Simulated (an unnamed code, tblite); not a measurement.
## A script for RbO (GFN1-xTB)

These are simulated results from tblite 0.8.0, not measurements. The cell began as a database structure and was relaxed with r2SCAN in plane waves (unnamed code). All runs are without spin polarisation.

The symmetry is Immm (No. 71, orthorhombic); conventional cell a = 4.180 Å, b = 5.988 Å, c = 7.064 Å, 22.10 Å³ an atom. Rb is surrounded by 6 O at 2.81–2.88 Å; O is surrounded by 1 O at 1.51 Å and 6 Rb at 2.81–2.88 Å.

tblite solves periodic systems at the zone centre alone, so the script builds a cluster of 2×2×2 conventional cells (64 atoms), which folds in a coarse mesh of k points.

run.py reads:

```python
import json
from ase import Atoms
from ase.build import make_supercell
from ase.units import Bohr, GPa, Hartree
from tblite.interface import Calculator

atoms = Atoms(['Rb', 'Rb', 'O', 'O'],
              cell=[[-2.089992, 2.993966, 3.531941], [2.089992, -2.993966, 3.531941], [2.089992, 2.993966, -3.531941]],
              scaled_positions=[[0.256218, 0.256218, -0.0], [0.743782, 0.743782, -0.0], [0.625725, -0.0, 0.625725], [0.374275, -0.0, 0.374275]],
              pbc=True)
cluster = make_supercell(atoms, [[0, 2, 2], [2, 0, 2], [2, 2, 0]])
calc = Calculator('GFN1-xTB', cluster.numbers, cluster.positions / Bohr, lattice=cluster.cell[:] / Bohr, periodic=cluster.pbc)
calc.set('temperature', 0.02 / Hartree)
calc.set('max-iter', 150)
res = calc.singlepoint()
levels = res.get('orbital-energies') * Hartree
nv = round(res.get('orbital-occupations').sum() / 2)
cells = len(cluster) // len(atoms)
out = {'energy_per_cell': res.get('energy') * Hartree / cells, 'homo': levels[nv - 1], 'lumo': levels[nv],
       'stress': (-res.get('virial') * Hartree / cluster.get_volume() / GPa).tolist(), 'charges': res.get('charges')[:len(atoms)].tolist(), 'electrons': 2 * nv / cells}
json.dump(out, open('results.json', 'w'))
for key, value in out.items():
    print(key, value)
```

Command: `python run.py`.

Output:

```
------------------------------------------------------------
  cycle        total energy    energy error   density error
------------------------------------------------------------
      1     -134.6416973621  -1.3566411E+02   7.6201190E-01
      2      4398.387156249   4.5330289E+03   2.3923418E+00
      3      1423.488856135  -2.9748983E+03   1.3933127E+00
      4      182.4357012744  -1.2410532E+03   7.6580792E-01
      5      164.8855328274  -1.7550168E+01   7.3782049E-01
      6      111.9003238766  -5.2985209E+01   6.2565311E-01
      7      67.30100864391  -4.4599315E+01   5.5215455E-01
      8      54.67266673333  -1.2628342E+01   5.2398525E-01
      9      41.74253409503  -1.2930133E+01   5.3350485E-01
     10     -22.46007802005  -6.4202612E+01   4.5594187E-01
     11     -27.37922079225  -4.9191428E+00   4.1982035E-01
     12     -41.77582146167  -1.4396601E+01   3.8201351E-01
     13     -77.31098606283  -3.5535165E+01   3.0752290E-01
     14      44.12950898666   1.2144050E+02   6.0507597E-01
     15      44.27089775154   1.4138876E-01   6.0528551E-01
     16      68.44608572433   2.4175188E+01   6.3293505E-01
     17      68.33783959267  -1.0824613E-01   6.3363101E-01
     18      30.77701978130  -3.7560820E+01   5.8798856E-01
     19      101.1907513817   7.0413732E+01   6.7166144E-01
     20      61.39154036307  -3.9799211E+01   6.2725783E-01
     21     -65.65346380310  -1.2704500E+02   4.9426877E-01
     22     -9.708174145003   5.5945290E+01   5.4349873E-01
     23     -63.39542036988  -5.3687246E+01   4.8720309E-01
     24     -55.91130780379   7.4841126E+00   4.8066472E-01
     25      43.01392365971   9.8925231E+01   5.4364219E-01
     26      1.449589084021  -4.1564335E+01   4.9600197E-01
     27     -41.11740536715  -4.2566994E+01   4.7467242E-01
     28     -119.8223273810  -7.8704922E+01   3.4537510E-01
     29     -154.4235030878  -3.4601176E+01   1.8742324E-01
     30     -121.6687543255   3.2754749E+01   2.3649297E-01
     31     -145.9524636175  -2.4283709E+01   1.6493252E-01
     32     -150.6776467490  -4.7251831E+00   1.6515265E-01
     33     -110.0040043247   4.0673642E+01   2.4792343E-01
     34     -134.3119497704  -2.4307945E+01   1.8812811E-01
     35     -133.7713825834   5.4056719E-01   1.9037382E-01
     36     -135.6877061414  -1.9163236E+00   1.7923767E-01
     37     -139.3067238079  -3.6190177E+00   1.6708698E-01
     38     -138.0142578360   1.2924660E+00   1.6885329E-01
     39     -161.2499619274  -2.3235704E+01   7.2584247E-02
     40     -153.4721649604   7.7777970E+00   1.1096114E-01
     41     -161.6847678641  -8.2126029E+00   6.2876528E-02
     42     -159.9866267695   1.6981411E+00   7.3095911E-02
     43     -160.2401136410  -2.5348687E-01   6.6711795E-02
     44     -161.3224499387  -1.0823363E+00   5.3276732E-02
     45     -160.7998956376   5.2255430E-01   5.3534944E-02
     46     -162.8944319473  -2.0945363E+00   2.1486944E-02
     47     -162.2611277200   6.3330423E-01   2.9948466E-02
     48     -162.1551737681   1.0595395E-01   3.1339228E-02
     49     -162.9904861274  -8.3531236E-01   1.3801456E-02
     50     -163.0236806159  -3.3194488E-02   1.1841238E-02
     51     -163.0805917289  -5.6911113E-02   8.1121257E-03
     52     -162.9681483920   1.1244334E-01   1.2851753E-02
     53     -163.0793800394  -1.1123165E-01   7.3128673E-03
     54     -163.0426069889   3.6773050E-02   9.1376358E-03
     55     -163.0750545338  -3.2447545E-02   7.1317812E-03
     56     -163.0622227010   1.2831833E-02   7.7350693E-03
     57     -163.0723760257  -1.0153325E-02   7.2892032E-03
     58     -163.0698020130   2.5740127E-03   7.4062318E-03
     59     -163.0615240256   8.2779874E-03   7.4426062E-03
     60     -163.0756160159  -1.4091990E-02   6.0055382E-03
     61     -163.0788467328  -3.2307170E-03   5.1647314E-03
     62     -163.0840926094  -5.2458766E-03   4.2881878E-03
     63     -163.0845670975  -4.7448805E-04   4.0000199E-03
     64     -163.0873149973  -2.7478998E-03   3.1354236E-03
     65     -163.0872258543   8.9143004E-05   2.8296374E-03
     66     -163.0868478863   3.7796797E-04   2.5761411E-03
     67     -163.0871885425  -3.4065619E-04   2.3802754E-03
     68     -163.0863966794   7.9186307E-04   2.3192873E-03
     69     -163.0860165347   3.8014470E-04   2.1932050E-03
     70     -163.0857802992   2.3623553E-04   2.0403298E-03
     71     -163.0865619849  -7.8168570E-04   1.6598666E-03
     72     -163.0859332294   6.2875554E-04   1.6724730E-03
     73     -163.0866446519  -7.1142258E-04   1.3758362E-03
     74     -163.0868586864  -2.1403442E-04   1.1940396E-03
     75     -163.0875540854  -6.9539904E-04   7.6729043E-04
     76     -163.0875328431   2.1242303E-05   7.2598421E-04
     77     -163.0875646201  -3.1777034E-05   6.5886594E-04
     78     -163.0875211414   4.3478747E-05   6.1019933E-04
     79     -163.0875679082  -4.6766784E-05   4.8138951E-04
     80     -163.0874555718   1.1233641E-04   5.0084971E-04
     81     -163.0874874969  -3.1925107E-05   4.4606625E-04
     82     -163.0875638000  -7.6303133E-05   3.2480358E-04
     83     -163.0875839828  -2.0182794E-05   2.7671528E-04
     84     -163.0875818517   2.1310678E-06   2.4867078E-04
     85     -163.0876007115  -1.8859752E-05   1.8648595E-04
     86     -163.0876008155  -1.0402539E-07   1.7269556E-04
     87     -163.0876011623  -3.4676555E-07   1.4409772E-04
     88     -163.0875982518   2.9104946E-06   1.2010298E-04
     89     -163.0876015066  -3.2548391E-06   7.1600389E-05
     90     -163.0876008766   6.3003876E-07   5.5122639E-05
     91     -163.0876012448  -3.6827112E-07   4.4776363E-05
     92     -163.0876016420  -3.9713038E-07   3.4780674E-05
     93     -163.0876016263   1.5723430E-08   3.1370847E-05
     94     -163.0876015627   6.3592722E-08   2.5029677E-05
     95     -163.0876011950   3.6764172E-07   2.4065827E-05
     96     -163.0876016662  -4.7115756E-07   7.4179676E-06
------------------------------------------------------------

energy_per_cell -277.3649802954097
homo 69.79040778778895
lumo 70.52837519267459
stress [[-3.427491791127578, -0.001368675462682657, 0.0015310899405904582], [-0.0013686754626829846, 8.248527208711897, -0.002121201601816147], [0.0015310899405904332, -0.002121201601816104, 10.356415727660554]]
charges [0.6527426424365024, 0.6557460343214125, -0.6599472870917793, -0.6593634806815598]
electrons 14.0
```

The cycle table is in hartree for the whole cluster, and the lines after it are in eV (the energy for one cell). The printed stress is in GPa and positive in compression, and the pressure is its mean diagonal.

GFN1-xTB gives a gap of 0.74 eV. On the same cell, plane-wave PBE (unnamed code, 8×8×8 k points and the special points) gives a gap of 1.86 eV and r2SCAN a gap of 2.25 eV; on shared hosts these took about 8.6 and 23 core-seconds on the 4-atom cell. Semilocal gaps usually lie below measured ones. xTB was fitted to molecules, so gaps, charges and pressures of solids can be far off, and the gap also depends on the size of the cluster.

The same script was run on cells scaled at fixed shape and fractional coordinates:

| volume (Å³/atom) | energy (meV/atom) | pressure (GPa, positive in compression) | gap (eV) |
| --- | --- | --- | --- |
| 19.45 | 224.7 | 24.87 | 0.96 |
| 20.77 | 72.0 | 12.89 | 0.84 |
| 22.10 | 0.0 | 5.06 | 0.74 |
| 23.43 | -19.0 | -0.11 | 0.65 |
| 24.75 | -3.0 | -3.52 | 0.58 |

A Birch-Murnaghan fit puts the minimum at 23.39 Å³/atom, 5.8 % above the given cell, with a bulk modulus of 74.2 GPa at fixed shape.

xTB was fitted mostly to molecules, and a small cluster samples few k points, so gaps, pressures and kinks along a curve can be far from a solid's.
